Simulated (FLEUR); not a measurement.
**TiTeSe in FLEUR: convergence with muffin-tin radii scaled**

Crystal: TiTeSe.

```
Te Se Ti
1.0
     3.68513    0.00000    0.00000
    -1.84256    3.19141    0.00000
     0.00000    0.00000    6.63475
Te Se Ti
1 1 1
Direct
  0.66667 0.33333 0.25167
  0.33333 0.66667 0.76962
  0.00000 0.00000 0.97872
```

The cell comes from a database or a generator and needn't be the stable form of this composition.

```yaml
Program: FLEUR MaX-R8.1 (later development tree)
Task: convergence study
Functional: PBE
Potentials_or_basis: all-electron
Basis: FLAPW
Kmax: 3.91 1/bohr
k_mesh: 6 × 6 × 3
Occupations: fermi-dirac, width 0.05 eV
Spin: no spin polarisation
```

These are the settings of the first run; the series varies muffin-tin radii scaled, with any setting tied to it.

Hardware: 1 thread of Intel(R) Xeon(R) Platinum 8259CL CPU @ 2.50GHz (Skylake/Cascade Lake) (shared host).

```tsv
muffin-tin radii scaled	energy less the tightest run, at zero smearing (meV/atom)	largest force (eV/Å)	SCF cycles	CPU time (s)	peak memory (GiB)
0.75	not converged	-	-	-	-
0.8	558.64	0.165	26	240	0.11
0.85	227.21	0.175	23	210	0.11
0.9	84.37	0.179	23	210	0.11
0.95	24.40	0.183	23	210	0.11
1	0.00	0.189	24	220	0.11
```

Not settled before the last step: the energy (to 1 meV/atom), the largest force (to 0.005 eV/Å). The tightest run that finished is the yardstick and may itself not be fully converged.

 The run has no spin-orbit coupling, so splittings on Te are missing.
